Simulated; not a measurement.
# Guessed and relaxed cells of Ti3B4

A trial structure of Ti3B4 was built thus: random cell by space group and Wyckoff sites (I4/mmm, No. 139). Lengths were set from tabulated atomic sizes, so they are only a guess.

POSCAR.start

```
Ti B
1.0
    -2.51315    2.51315    2.82367
     2.51315   -2.51315    2.82367
     2.51315    2.51315   -2.82367
Ti B
3 4
Cartesian
  0.0000 2.5132 1.4118
  2.5132 0.0000 1.4118
  0.0000 0.0000 2.8237
  0.7746 0.7746 0.0000
  1.7386 1.7386 2.8237
  1.7386 -1.7386 2.8237
  -1.7386 1.7386 2.8237
```

The calculation used an electronic-structure code, DFT PBE, scalar-relativistic, plane waves, PAW. Cutoff 420 eV, Gaussian smearing, Γ-centred meshes. Cell and atoms relax first on a coarse mesh and then on a finer one. In between, the cell is made exact in the group found at 0.06 Å. In metals the finer mesh still leaves noise of several meV/atom or more. The steps can't lower the symmetry of their start. No spin polarisation in the relaxation; trial moments died out in a coarse test.

POSCAR.end

```
Ti B
1.0
    -2.60317    2.60317    2.63721
     2.60317   -2.60317    2.63721
     2.60317    2.60317   -2.63721
Ti B
3 4
Direct
  0.75000 0.25000 0.50000
  0.25000 0.75000 0.50000
  0.50000 0.50000 0.00000
  0.16980 0.16980 0.33960
  0.83020 0.83020 0.66040
  0.16980 0.83020 0.00000
  0.83020 0.16980 0.00000
```

The symmetry stays I4/mmm (No. 139). The volume per atom stays near 10.2 Å³. The shortest distance goes from 1.55 Å (B–B) to 1.77 Å (B–B). The energy falls by about 0.23 eV/atom (the start's value is from the coarse mesh).

| Property | Result |
| --- | --- |
| Volume per atom | 10.21 Å³ |
| Density | 4.34 g/cm³ |
| Energy over the elements | −0.47 eV/atom |
| Gap on the 10×10×10 mesh of the 7-atom cell | 0 eV (a metal) |

The zero of energy is the elements' standard structures at the same level; no fitted shifts are applied.

The last run used Gaussian smearing of 0.10 eV. Symmetry constrained the relaxation, so the result can be a saddle point. In all, the 3 runs took 3.2 min on 1 thread of Intel(R) Xeon(R) Processor @ 2.50GHz (Skylake/Cascade Lake) (shared host). Another cell of Ti3B4 relaxed alike, in Immm (a Materials Project cell), lies 0.47 eV/atom lower, so this cell isn't the stable form at this level.
